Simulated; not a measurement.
**NiSe (P63/mmc): energy against the cell's spin moment**

Geometry: a structure as deposited in COD; nothing is relaxed.

The runs share LDA, 9×9×6 k mesh, Fermi–Dirac smearing of 0.05 eV. PAW means the program on its default frozen-core files; LAPW is all-electron LAPW. Site moments are integrated in spheres about the atoms, whose radii differ between the methods.

The first input and its command:

```yaml
crystal:
  lattice:
    - [3.6613, 0.0, 0.0]
    - [-1.83065, 3.1707788109, 0.0]
    - [0.0, 0.0, 5.3562]
  atoms:
    - { symbol: Ni, position: [0.0, 0.0, 0.0], spin: 1.5 }
    - { symbol: Ni, position: [0.0, 0.0, 0.5], spin: 1.5 }
    - { symbol: Se, position: [0.3333333333, 0.6666666667, 0.25] }
    - { symbol: Se, position: [0.6666666667, 0.3333333333, 0.75] }
magnetization:
  spin_polarized: true
kpoints:
  mp_grid: { grid: [9, 9, 6] }
scf:
  occupations: { method: fermi_dirac, width: 0.05 }
  lower_state_search: "off"
hamiltonian:
  xc: lda
  pseudopotentials: { kind: paw }
output:
  forces: true
  stress: true
  eigenvalues: true
  populations: true
  dos: { projected: true, de: 0.1, e_range: [-8, 5] }
  write_density: true
  write_potential: true
  elf: true
  volumetric_format: npy
```

Command: `dft run input.yaml --threads 2 --pin off --max-ram 6144MiB --backend cpu --events-out ev --progress --plain --runs-dir out`

The input for «total moment held at 1.8 μB» by PAW differs from it in these lines, output keys apart:

```diff
-    - { symbol: Ni, position: [0.0, 0.0, 0.0], spin: 1.5 }
-    - { symbol: Ni, position: [0.0, 0.0, 0.5], spin: 1.5 }
+    - { symbol: Ni, position: [0.0, 0.0, 0.0], spin: 0.9 }
+    - { symbol: Ni, position: [0.0, 0.0, 0.5], spin: 0.9 }
+  initial_magnetization: 1.8
+  spin_locking: { lock_magnetization: hard }
```

The input for «total moment held at 0.4 μB» by LAPW differs from it in these lines, output keys apart:

```diff
-    - { symbol: Ni, position: [0.0, 0.0, 0.0], spin: 1.5 }
-    - { symbol: Ni, position: [0.0, 0.0, 0.5], spin: 1.5 }
+    - { symbol: Ni, position: [0.0, 0.0, 0.0], spin: 0.2 }
+    - { symbol: Ni, position: [0.0, 0.0, 0.5], spin: 0.2 }
+  initial_magnetization: 0.4
+  spin_locking: { lock_magnetization: hard }
-  pseudopotentials: { kind: paw }
+  pseudopotentials: { kind: all_electron, lapw: { basis_error: 0.001 } }
```

The total moment M of the cell is held by giving each spin its own Fermi level. Half their difference over μB is the field that would hold M, so μB·B = dF/dM. Energies count from each method's free run. The held moment starts spread evenly over Ni1, Ni2.

The free PAW run: The moments died out: the run ends unmagnetised.

```json
{"M (μB/cell)": "0.00", "ΔF PAW (meV/cell)": "0.0", "ΔF LAPW (meV/cell)": "–", "B, PAW (T)": "–", "largest site moment, PAW (μB)": "0.00", "pressure, PAW (GPa)": "-10.1"}
{"M (μB/cell)": "0.40", "ΔF PAW (meV/cell)": "+14.7", "ΔF LAPW (meV/cell)": "+14.7", "B, PAW (T)": "?", "largest site moment, PAW (μB)": "0.14", "pressure, PAW (GPa)": "-10.0"}
{"M (μB/cell)": "0.80", "ΔF PAW (meV/cell)": "+67.3", "ΔF LAPW (meV/cell)": "+67.2", "B, PAW (T)": "+3150", "largest site moment, PAW (μB)": "0.28", "pressure, PAW (GPa)": "-9.6"}
{"M (μB/cell)": "1.20", "ΔF PAW (meV/cell)": "+155.6", "ΔF LAPW (meV/cell)": "–", "B, PAW (T)": "+4388", "largest site moment, PAW (μB)": "0.42", "pressure, PAW (GPa)": "-9.1"}
{"M (μB/cell)": "1.80", "ΔF PAW (meV/cell)": "+341.8", "ΔF LAPW (meV/cell)": "+341.9", "B, PAW (T)": "+6396", "largest site moment, PAW (μB)": "0.63", "pressure, PAW (GPa)": "-8.2"}
{"M (μB/cell)": "2.40", "ΔF PAW (meV/cell)": "?", "ΔF LAPW (meV/cell)": "–", "B, PAW (T)": "+8338", "largest site moment, PAW (μB)": "0.82", "pressure, PAW (GPa)": "-6.8"}
{"M (μB/cell)": "3.20", "ΔF PAW (meV/cell)": "+1053.1", "ΔF LAPW (meV/cell)": "–", "B, PAW (T)": "+11744", "largest site moment, PAW (μB)": "1.06", "pressure, PAW (GPa)": "-4.4"}
```

Fill in "ΔF PAW (meV/cell)" for the row "2.40".

+598.3.

Give the missing entry: row "0.40", column "B, PAW (T)".

+1372.

Check μB·B = dF/dM between M = 1.20 and 1.80 μB with the PAW numbers.

ΔF/ΔM = +186.2 meV / 0.60 = +310.3 meV per μB, which is +5361 T with μB = 0.05788 meV/T. The mean of the two holding fields is +5392 T. The slope equals the mean of B over the step, so the two agree where B(M) is nearly straight between its ends, and here they lie within a tenth of each other.

Separate runs put a uniform field on the spins (g = 2):

```tsv
field (T)	M PAW (μB/cell)	M LAPW (μB/cell)
500	0.167	–
1000	0.309	0.309
```

The PAW files were made with PBE; the program remakes their cores once for the run's functional and then keeps them frozen. The runs typed with the search for lower states off end where their start leads. These are results for the start and cell typed. The real compound can order otherwise, in a larger cell, or not at all, since semilocal functionals at zero temperature often overstate magnetism.

Time and hardware: 16 timed runs behind this (inputs of 4 atoms) needed 1.4 to 25 s of wall time each (median 3.1 s), on 2 threads of AMD EPYC 9B45 (Zen 5). The hosts were shared, and the program was a development build.
